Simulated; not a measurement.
Crystal: BaZn2As2.

```xyz
5
Lattice="-2.0538 2.0538 6.8110 2.0538 -2.0538 6.8110 2.0538 2.0538 -6.8110" Properties=species:S:1:pos:R:3 pbc="T T T"
Ba    0.0000    0.0000    0.0000
As    0.0000    0.0000    4.9228
As    0.0000    0.0000    8.6991
Zn    2.0538    0.0000    3.4055
Zn    0.0000    2.0538    3.4055
```

The cell is a database's computed one.

* Program: an electronic-structure code
* Task: relaxation of cell and atoms
* Functional: PBE
* Potentials or basis: built-in PAW
* Cutoff: 420 eV (not typed: the program's choice for these potentials)
* k mesh: 9 × 9 × 9
* Occupations: fermi-dirac, width 0.05 eV
* Spin: no spin polarisation

At the start: volume 22.98 Å³/atom.

Question: Where does the relaxation end?

Answer: It ends after 5 steps and the volume is 23.46 Å³/atom (+2.1 %); space group I4/mmm (No. 139, to 0.05 Å).

The path:
| step | energy change (eV) | largest force (eV/Å) | volume (Å³) |
| --- | --- | --- | --- |
| 1 | 0.0000 | 0.3880 | 114.92 |
| 2 | -0.0256 | 0.0320 | 116.60 |
| 3 | -0.0261 | 0.0125 | 117.38 |
| 4 | -0.0261 | 0.0010 | 117.29 |
| 5 | -0.0268 | 0.0012 | 117.29 |

Final structure:
```
Ba As Zn
1.0
    -2.07582    2.07582    6.80490
     2.07582   -2.07582    6.80490
     2.07582    2.07582   -6.80490
Ba As Zn
1 2 2
Direct
  0.00000 0.00000 0.00000
  0.36400 0.36400 0.00000
  0.63600 0.63600 0.00000
  0.25000 0.75000 0.50000
  0.75000 0.25000 0.50000
```

Caveat: the plane-wave basis is chosen anew once the cell has moved, so the energies of steps on either side of that aren't comparable.

Run time: the PBE cell relaxation behind this (5 atoms in its input) took 23 s on 2 threads of Intel Xeon 6975P-C (Granite Rapids), with a peak memory of 0.65 GiB. Launch command: `dft run input.yaml --threads 2 --pin off --max-ram 5632MiB --backend cpu --events-out ev --progress --plain --runs-dir out`. The host was shared with other jobs. The program was a development build.
